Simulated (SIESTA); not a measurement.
CuO:

```
Cu O
1.0
     4.16094    0.00000    0.00000
     0.00000    4.16094    0.00000
     0.00000    0.00000    3.88764
Cu O
3 3
Direct
  0.97755 0.98817 0.96033
  0.03967 0.52611 0.51817
  0.48116 0.99342 0.50592
  0.01104 0.50282 0.97548
  0.46136 0.98875 0.98674
  0.02922 0.00073 0.55336
```

The cell comes from a database or a generator and needn't be the stable form of this composition.

Base run:

| Item | Value |
| --- | --- |
| Program | SIESTA 5.4.2 |
| Functional | vdW-DF-cx |
| Potentials or basis | PseudoDojo 0.4 standard (PBE files) |
| Basis | DZP (energy shift 0.003 Ry; two zetas on semicore shells) |
| Grid cutoff | 800 Ry |
| Energy shift | 0.003 Ry |
| k mesh | 7 × 7 × 7 |
| Occupations | fermi-dirac, width 0.05 eV |
| Spin | no spin polarisation |

Its results: band gap on the k mesh none (metal or under the smearing width); pressure 13.7 GPa; largest force 10.503 eV/Å.

The run is repeated on the same cell with these changes: functional from vdW-DF-cx to PBE. What comes out?

Band gap on the k mesh none (metal or under the smearing width); pressure 18.9 GPa; largest force 10.676 eV/Å.

Caveats: short orbitals over semicore shells can move pressures by several GPa; the basis of atomic orbitals isn't converged, which shifts pressures, moduli and gaps; an odd number of electrons without spin polarisation forces a metal; a magnetic or distorted state may lie lower; the run has no spin polarisation; semilocal functionals often make such compounds metallic where correlation or magnetic order opens a gap, which also shifts bond lengths; the potentials were made for another functional, which shifts forces and pressure (some runs).

Wall times with 6 atoms in the input: PBE single point, 1.8 min; vdW-DF-cx single point, 2.8 min. They ran on one thread of Arm Neoverse V1. Each time covers all that its run computed. The hosts were shared with other jobs.
